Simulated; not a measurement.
**One structure type (R-3m), one member withheld**

These are results of DFT, PBE, all-electron LAPW, scalar-relativistic, not measurements.

All cells have space group R-3m and are held fixed (conventional cell and sites). Prototypes and MP cells are computed structures that needn't be known or stable phases of these compounds. Gaps are the smallest over the k mesh and a high-symmetry path; Bader charges come from PAW runs of the same cells. Open d or f shells run without spin or U come out metallic where the real compound may not be. Semilocal functionals give too small gaps and can close them; gaps under 0.4 eV may also close off the mesh.

No spin–orbit coupling, which matters for the heavy atoms here.

Semilocal functionals without a Hubbard term describe localised f shells poorly; where the shell is localised, the real material differs.

NaInSe2: a = 3.97 Å, b = 3.97 Å, c = 20.89 Å, α = 90.00°, β = 90.00°, γ = 120.00°; Na 3b (0.333 0.667 0.167), In 3a (0.000 0.000 0.000), Se 6c (0.000 0.000 0.260); 9×9×9 mesh, smearing 0.01 eV, COD 1537426, reported
AgBiSe2: a = 4.16 Å, b = 4.16 Å, c = 19.79 Å, α = 90.00°, β = 90.00°, γ = 120.00°; Ag 3a (0.000 0.000 0.000), Bi 3b (0.333 0.667 0.167), Se 6c (0.667 0.333 0.073); 7×7×7 mesh, smearing 0.01 eV, COD 9011022, reported
NaScSe2: a = 3.92 Å, b = 3.92 Å, c = 20.71 Å, α = 90.00°, β = 90.00°, γ = 120.00°; Na 3a (0.000 0.000 0.000), Sc 3b (0.333 0.667 0.167), Se 6c (0.000 0.000 0.240); 9×9×9 mesh, smearing 0.02 eV, COD 7062019, reported
NaYbSe2: a = 4.06 Å, b = 4.06 Å, c = 20.77 Å, α = 90.00°, β = 90.00°, γ = 120.00°; Na 3a (0.000 0.000 0.000), Yb 3b (0.667 0.333 0.833), Se 6c (0.333 0.667 0.909); 11×11×11 mesh, smearing 0.03 eV, COD 8100306, measured
NaYSe2: a = 4.12 Å, b = 4.12 Å, c = 20.77 Å, α = 90.00°, β = 90.00°, γ = 120.00°; Na 3a (0.000 0.000 0.000), Y 3b (0.667 0.333 0.833), Se 6c (0.000 0.000 0.756); 9×9×9 mesh, smearing 0.01 eV, MP-relaxed cell mp-999448
RbLuSe2: a = 4.13 Å, b = 4.13 Å, c = 23.61 Å, α = 90.00°, β = 90.00°, γ = 120.00°; Rb 3a (0.000 0.000 0.000), Lu 3b (0.333 0.667 0.167), Se 6c (0.000 0.000 0.232); 9×9×9 mesh, smearing 0.01 eV, COD 4318778, measured

```
compound  P (GPa)  gap (eV)             Bader charges (e)
 NaInSe2      2.6      1.11  Na +0.83, In +1.15, Se -0.99
 NaScSe2      1.0      1.27  Na +0.84, Sc +1.73, Se -1.29
 NaYbSe2      2.1      none  Na +0.84, Yb +1.60, Se -1.22
  NaYSe2      0.8      1.84   Na +0.84, Y +1.88, Se -1.36
 RbLuSe2      1.3      1.91  Rb +0.76, Lu +1.85, Se -1.31
```

Predict the row of AgBiSe2 (no spin polarisation).

P (GPa): 0.4, gap (eV): 0.16, Bader charges (e): Ag +0.33, Bi +0.97, Se -0.65.

Time and hardware: 12 timed runs behind this (inputs of 4 atoms) needed 35 s to 2.7 min of wall time each (median 72 s), on one thread (processor not recorded). The program was a development build.
